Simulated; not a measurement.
# CuRhO2: the cost of one run

Program: an electronic-structure code. Level of theory: DFT PBE+U (U_eff = 2 eV on Rh d), plane waves, PAW. These are calculated values, not measurements.

**1. Starting point**

Symmetry: R-3m, No. 166, trigonal system. Conventional cell: a = 3.075 Å, b = 3.075 Å, c = 17.165 Å, α = 90.00°, β = 90.00°, γ = 120.00°. Around Cu (site symmetry -3m) lie 2 O at 1.91 Å. Rh (site symmetry -3m) is surrounded by 6 O at 2.02 Å. Around O (site symmetry 3m) lie 1 Cu at 1.91 Å and 3 Rh at 2.02 Å.

As a file:

```cif
data_structure
_symmetry_space_group_name_H-M 'R-3m:H'
_symmetry_Int_Tables_number 166
_cell_length_a 3.0750
_cell_length_b 3.0750
_cell_length_c 17.1650
_cell_angle_alpha 90.000
_cell_angle_beta 90.000
_cell_angle_gamma 120.000
_cell_volume 140.56
loop_
_atom_site_label
_atom_site_type_symbol
_atom_site_symmetry_multiplicity
_atom_site_Wyckoff_symbol
_atom_site_fract_x
_atom_site_fract_y
_atom_site_fract_z
_atom_site_occupancy
Cu1 Cu 3 a 0.00000 0.00000 0.00000 1
Rh1 Rh 3 b 0.33333 0.66667 0.16667 1
O1 O 6 c 0.00000 0.00000 0.11100 1
```

An earlier series on this cell reached its lowest free state from «ferromagnetic start, free, symmetry kept, no search», perhaps among other starts (it ended without moments).

**2. No spin polarisation**

input.yaml

```yaml
crystal:
  lattice:
    - [1.53750039, 0.88767626, 5.72166993]
    - [-1.53750039, 0.88767626, 5.72166993]
    - [0.0, -1.77535253, 5.72166993]
  atoms:
    - { symbol: Cu, position: [0.0, 0.0, 0.0] }
    - { symbol: Rh, position: [0.5, 0.5, 0.5] }
    - { symbol: O, position: [0.111, 0.111, 0.111] }
    - { symbol: O, position: [0.889, 0.889, 0.889] }
basis:
  ecutwfc: 420
  ecutrho_ratio: 4
kpoints:
  mp_grid: { grid: [7, 7, 7] }
hamiltonian:
  xc: pbe
  hubbard: { sites: [{ site: 1, l: d, u_eff: 2.0 }] }
scf:
  occupations: { method: gaussian, width: 0.05 }
  lower_state_search: "off"
  max_iter: 150
output:
  forces: true
  stress: true
  eigenvalues: true
  populations: true
  hubbard: { sites: [{ site: 1, l: d }] }
```

Command:

```sh
$ dft run input.yaml --threads 2 --pin off --max-ram 3072MiB --backend cpu --events-out ev --progress --plain --runs-dir out
```

**Question.** How long does this run take on 2 threads of Arm Neoverse V1, shared host, and how much memory does it need?

About 3.7 s, with a peak of 0.41 GiB.
